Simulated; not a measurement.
## Which way does HBr + TlCl ⇌ HCl + TlBr run?

Plane-wave DFT with scalar-relativistic PAW potentials, cutoff 420 eV, Γ-centred meshes chosen by cell and gap, Gaussian smearing with energies taken to zero width. Every cell was relaxed (cell and atoms) in a run of its own, within the symmetry of its start. Functional: PBE.

Total energies hold large constants for each element; a whole number of eV per atom of each element is taken off below, which cancels in a balanced reaction.

| compound | lowest structure computed | structures tried | V (Å³/atom) | gap on mesh (eV) | E (eV per formula unit, common shift removed) |
| --- | --- | --- | --- | --- | --- |
| HBr | Cmc2_1 | 8 | 29.53 | 4.97 | -0.5646 |
| TlCl | Fm-3m | 4 | 34.79 | 2.55 | -2.7035 |
| HCl | Cmc2_1 | 6 | 25.08 | 5.96 | -1.3910 |
| TlBr | Fm-3m | 4 | 38.82 | 2.30 | -2.0968 |

Task: Work out the reaction energy at 0 K.

Result: ΔE = E(HCl) + E(TlBr) − E(HBr) − E(TlCl) = -0.220 eV, or -21 kJ per mole of reaction (-55 meV/atom). The right side is lower: H takes Cl and Tl takes Br. Pauling's electronegativities (Tl 1.62, H 2.2; Br 2.96, Cl 3.16) would pair Tl with Cl, the most ionic bond; the result goes the other way, so matching of sizes, lattice energies or covalent bonding outweigh it. All four are computed as solids; where they are solids at ordinary conditions entropy changes little, while the two hydrogen compounds are gases or liquids there; with one on each side their heats of sublimation and entropies cancel only in part. A lower structure that wasn't tried would shift the value, and mixed crystals may lie lower than either side. This functional puts TlCl lowest in Fm-3m, which isn't its usual phase at room temperature. This functional puts TlBr lowest in Fm-3m, which isn't its usual phase at room temperature.

Spin-orbit coupling is left out, which matters for the bands of heavy elements. Each cell of HBr, HCl holds molecules, and where no dispersion correction was added their binding is poorly described. For Tl, Pb and Bi spin-orbit coupling shifts energies too.

Run times: 4 timed runs behind this (PBE cell relaxation; inputs of 2 to 4 atoms) took 8.1 to 82 s of wall time each, on one thread of Arm Neoverse V1 or Intel Xeon Platinum 8375C (Ice Lake), where recorded. Launch command of the longest: `dft run input.yaml --threads 1 --pin off --max-ram 2560MiB --backend cpu --events-out ev --progress --plain --runs-dir out`. Some hosts were shared, so the times are rough. The program was a development build.
